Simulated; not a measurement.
# What is wrong with this input? (Al$_{3}$Ru$_{2}$)

Someone meant to compute Al$_{3}$Ru$_{2}$ with PBEsol, plane waves and PAW and wrote this input.

```yaml
crystal:
  lattice:
    - [-1.538900875, 1.538900875, 7.14310203]
    - [1.538900875, -1.538900875, 7.14310203]
    - [1.538900875, 1.538900875, -7.14310203]
  atoms:
    - { symbol: Al, position: [-0.0547534327, 0.0207602755, -0.015821807] }
    - { symbol: Al, position: [0.7799925321, 0.7489160998, -0.0768302239] }
    - { symbol: Al, position: [0.2085447209, 0.2267173033, 0.0321987667] }
    - { symbol: Ru, position: [0.5487476438, 0.5404656324, -0.1080269225] }
    - { symbol: Ru, position: [0.4290732996, 0.429477351, 0.0619731889] }
basis:
  ecutwfc: 420
kpoints:
  mp_grid: { grid: [10, 10, 10] }
hamiltonian:
  xc: pbesol
scf:
  occupations: { method: gaussian, width: 0.1 }
output:
  forces: true
  stress: true
  eigenvalues: true
relax:
  adjacent_minimum: "off"
  f_tol: 0.005
  max_steps: 1
  cell: { stress_tol: 0.05 }
```

Command:

```bash
dft run input.yaml --threads 1 --pin off --max-ram 2560MiB --backend cpu --events-out ev --progress --plain --runs-dir out
```

From the log (HF is the Harris–Foulkes energy, dr2 the density residual in eV):

```text
Pseudopotential: Ru, paw, valence charge 16, recommended cutoff 420 eV (normal)
Crystal: 5 atoms, lattice volume = 67.666 Å³
Basis set: ecut = 420 eV, 1331 PW (Γ), FFT grids on a1+a3, a2+a3, a3, exchange–correlation on 48×48×100 points (8 copies of the dense FFT grid, shifted against one another)
Bands: 26, of which v1, the nominal top of the filled ones, is band 21 counted from 1 (20 counted from 0)
Symmetry: 1 space group operations
Space group: P1 (ITA 1), of the structure as read, at distance tolerance 4.1e-5 Å
k-points: 504 of 1000 (time reversal used)
PAW frozen core: Al, regenerated for the run's functional, and the local potential with it (the file was generated under x = pbe(κ = 0.804, μ = 0.2195), c = pbe(β = 0.0667))
PAW frozen core: Ru, regenerated for the run's functional, and the local potential with it (the file was generated under x = pbe(κ = 0.804, μ = 0.2195), c = pbe(β = 0.0667))
Initial density: superposition of atomic densities, corrected by the library's trained network
SCF iter   1: HF=-13208.843879 eV  Δρ=5.61e-3  dr2=2.92e-2
SCF iter   2: HF=-13208.839978 eV  Δρ=2.79e-3  dr2=9.13e-3
SCF iter   3: HF=-13208.838535 eV  Δρ=4.30e-4  dr2=2.75e-4
SCF iter   4: HF=-13208.838484 eV  Δρ=1.06e-4  dr2=2.03e-5
   ...
SCF iter   8: HF=-13208.838492 eV  Δρ=9.45e-7  dr2=1.83e-9
SCF iter   9: HF=-13208.838492 eV  Δρ=2.98e-7  dr2=6.32e-11
SCF iter  10: F=-13208.838492 eV  HF=-13208.838492 eV  Δρ=7.06e-8  dr2=7.30e-12
SCF 1 converged in 10 iterations: F = -13208.838492 eV  dr2 = 7.30e-12
relax step   1: F+E_penalty+E_count = -13208.83849172 eV  Δ(F+E_penalty+E_count) = +0.000e0 eV  max|allowed force component| = 2.242e0 eV/Å  Δτ_max = 0.0000 Å  P = +4.681 GPa  Ω = 67.666 Å³  (10 SCF iters, accepted)
Step failed. What follows is not a result of the run: it is the report of the last solve that finished, which converged after 10 SCF iterations.
Free energy (F): -13208.838492 eV
E sigma→0 (E₀):  -13208.832773 eV
Entropy (-TS):   -0.011438 eV (-2.288 meV/atom)
Fermi energy:    14.669323 eV
--- Forces (eV/Å), atoms counted from 1 ---
  atom   1  Al    -0.76923978     1.18070636     1.57191911
  atom   2  Al     2.20384998     1.20997915     0.50081422
  atom   3  Al    -1.82727011    -1.06032240    -1.92936908
  atom   4  Ru     1.74890506     0.91155255     1.26667329
  atom   5  Ru    -1.35624511    -2.24191562    -1.41003714
--- Stress (GPa, compression-positive) ---
        4.046437       4.330132      -2.488757
        4.330132       5.616033      -1.808362
       -2.488757      -1.808362       4.379401
  P = ⅓ Tr σ = 4.6806 GPa (46.806 kbar)
```

**Question.** Name the fault and the cure.

**Answer.** The fault is a relaxation cut at too few steps. Forces or stress still stood over their tolerances at the last step allowed. The cure is more steps.

The change to the input:

```diff
 relax:
-  max_steps: 1
+  max_steps: 100
```

Result of the mended run: a pressure of 0.01 GPa, a largest force of 0.004 eV/Å, no gap.

Time of the mended run: 7.9 min on 1 thread of Arm Neoverse V2 (shared host), peak memory 1 GiB.